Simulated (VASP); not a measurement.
**ZrN: single point with PBEsol**

The system is ZrN.

```
CELL_PARAMETERS angstrom
0.00000 2.46178 2.46178
2.46178 0.00000 2.46178
2.46178 2.46178 0.00000
ATOMIC_POSITIONS crystal
Zr 0.00000 0.00000 0.00000
N 0.25000 0.25000 0.25000
```

The cell comes from a database or a generator and needn't be the stable form of this composition.

The cell isn't the ideal one: Mn -> Zr on all its sites, cell and atoms relaxed.

```
Program                : VASP 6.6.1
Task                   : single point
Functional             : PBEsol
Potentials or basis    : VASP PAW PBE potentials, release 64 (Zr_sv, N)
Cutoff                 : 520 eV
k mesh                 : 8 × 8 × 8
Occupations            : gaussian, width 0.1 eV
Spin                   : no spin polarisation
Dipole correction      : no
Further INCAR settings : ALGO = Normal; EDIFF = 1e-07; NBANDS = 16
```

| Property | Result |
| --- | --- |
| Pressure | 0.3 GPa |
| Band gap on the k mesh | none (metal or under the smearing width) |

Levels at points of the mesh, in eV from the Fermi level:
```csv
k point,band 7,band 8,band 9,band 10,band 11,band 12
"(0.00, 0.00, 0.00)",-5.32,-5.32,-0.13,1.79,1.79,6.09
"(0.50, 0.00, 0.00)",-4.71,-4.71,1.40,2.33,2.33,4.77
"(0.50, 0.50, 0.00)",-3.29,-3.29,-0.94,2.28,3.37,4.12
```

It took 16 s on 1 thread of Intel(R) Xeon(R) Platinum 8488C (Sapphire Rapids), on a shared host, peak memory 0.15 GiB.

Caveat: the PAW data sets were made with another functional, which shifts forces and pressure a little.
